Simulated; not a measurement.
## EuS: the effect of functional

The system is EuS.

```
CELL_PARAMETERS angstrom
0.00000 3.03692 3.03692
3.03692 0.00000 3.03692
3.03692 3.03692 0.00000
ATOMIC_POSITIONS crystal
Eu 0.00000 0.00000 0.00000
S 0.50000 0.50000 0.50000
```

The cell isn't the ideal one: volume scaled by 1.06.

Alike in all runs:

| Item | Value |
| --- | --- |
| Program | unnamed code |
| Task | single point |
| Potentials or basis | all-electron LAPW, scalar-relativistic |
| Cutoff | 199 eV (chosen from the basis error) |
| Basis error allowed | 0.001 eV/atom |
| k mesh | 8 × 8 × 8 |
| Occupations | fermi-dirac, width 0.05 eV |
| Spin | collinear spin, ferromagnetic start |
| Starting moments | [7.0, 0.0] μB |

| functional | pressure (GPa) | moment (μB) |
| --- | --- | --- |
| LDA | -8.9 | 6.98 |
| PBEsol | ? | ? |
| r2SCAN | -4.3 | 7.00 |

Problem. What does the run with functional PBEsol give?

Solution. Pressure -7.1 GPa; moment 6.99 μB.

Caveats: an open f shell can end in a state above the lowest; a cell with one magnetic atom can't hold antiferromagnetic order, which such compounds often take.

Wall time of the runs with 2 atoms in the input: LDA single point, 8.4 s; PBEsol single point, 9.2 s; r2SCAN single point, 21 s. They ran on 2 threads of Intel Xeon Platinum 8488C (Sapphire Rapids). The times give a sense of scale, and aren't a controlled comparison. The hosts were shared with other jobs. The program was a development build.
